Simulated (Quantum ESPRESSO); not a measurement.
**CoPdO2: equation of state with LDA**

CoPdO2:

```
Pd Co O
1.0
     1.43169    0.82659    5.95777
    -1.43169    0.82659    5.95777
     0.00000   -1.65317    5.95777
Pd Co O
1 1 2
Cartesian
  0.0000 0.0000 0.0000
  0.0000 0.0000 8.9367
  0.0000 0.0000 2.0103
  0.0000 0.0000 15.8630
```

The cell is a database's computed one.

```json
{"Program": "Quantum ESPRESSO 7.5", "Task": "equation of state", "Functional": "LDA", "Potentials or basis": "GBRV 1.5 LDA", "Cutoff": "762 eV", "Density cutoff": "6095 eV", "k mesh": "6 × 6 × 6", "Occupations": "fermi-dirac, width 0.05 eV", "Spin": "collinear spin, ferromagnetic start", "Starting moments": "[0.0, 2.0, 0.0, 0.0] μB", "Form of the LDA correlation": "PZ81", "Mixing beta": "0.3", "Most SCF iterations": "120", "SCF threshold": "8e-10 Ry"}
```

* Equilibrium volume: 9.80 Å³/atom (rough: see the caveat)
* Bulk modulus at fixed shape and positions: 273 GPa (rough)

Energy against volume, from the lowest point:
```csv
volume (Å³/atom),energy (meV/atom)
9.941,0.00
10.153,8.33
10.364,22.96
10.576,43.14
10.787,68.21
10.999,97.56
11.210,130.67
```

All runs of the series together: 25 min on 2 threads of Arm Neoverse V2 (shared host).

Caveat: the k mesh is coarse (spacing up to 0.43 Å⁻¹), so the values aren't converged; the minimum lies near or beyond the end of the volumes run; the cell was scaled at fixed shape and fractional positions, which overstates the stiffness of a crystal with free parameters, most of all of layers and chains.
